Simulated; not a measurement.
The system is CuO.

```
Cu O
1.0
     2.34465   -1.71340    0.00000
     2.34465    1.71340    0.00000
    -0.86055    0.00000    5.05944
Cu O
2 2
Direct
  0.00320 0.49680 0.00000
  0.49680 0.00320 0.50000
  0.57140 0.40560 0.25370
  0.40560 0.57140 0.75370
```

Base run:

- Program: an electronic-structure code
- Functional: PBEsol
- Potentials or basis: built-in PAW
- Cutoff: 420 eV (not typed: the program's choice for these potentials)
- k mesh: 10 × 10 × 5
- Occupations: fermi-dirac, width 0.05 eV
- Spin: no spin polarisation
- Hubbard terms: Cu d U = 5.3 eV

Its results: band gap on the k mesh none (metal or under the smearing width); pressure -0.1 GPa; largest force 0.795 eV/Å.

After a change of settings the same cell gave: band gap on the k mesh none (metal or under the smearing width); pressure 0.6 GPa; largest force 0.796 eV/Å. Which change was it?
A. functional from PBEsol to BLYP; hubbard terms from Cu d U = 5.3 eV to none; hubbard projectors from ortho-atomic (the default) to none
B. hubbard terms from Cu d U = 5.3 eV to Cu d U = 4.5 eV
C. functional from PBEsol to r2SCAN; cutoff from 420 eV (not typed: the program's choice for these potentials) to 500 eV (not typed: the program's choice for these potentials); hubbard terms from Cu d U = 5.3 eV to Cu d U = 4.5 eV
D. functional from PBEsol to LDA; hubbard terms from Cu d U = 5.3 eV to none; hubbard projectors from ortho-atomic (the default) to none

C.

Caveats: the run has no spin polarisation; U without spin polarisation on a metal has little footing; the PAW data sets come from PBE, with cores solved anew for the run's functional, which leaves a small shift of forces and pressure.

Runs at the PBE level aren't shown here.

Timing: 6 timed runs behind this (inputs of 4 atoms) took 15 to 40 s of wall time each (median 18 s), on 2 threads of Arm Neoverse V1 or Arm Neoverse V2. Of these: PBEsol+U band structure (2 runs), 15 to 18 s each; LDA band structure, 18 s; BLYP band structure, 19 s; r2SCAN+U band structure, 40 s. Launch command: `dft run input.yaml --threads 2 --pin off --max-ram 5632MiB --backend cpu --events-out ev --progress --plain --runs-dir out`. This isn't a like-for-like benchmark. The hosts were shared with other jobs. The program was a development build.
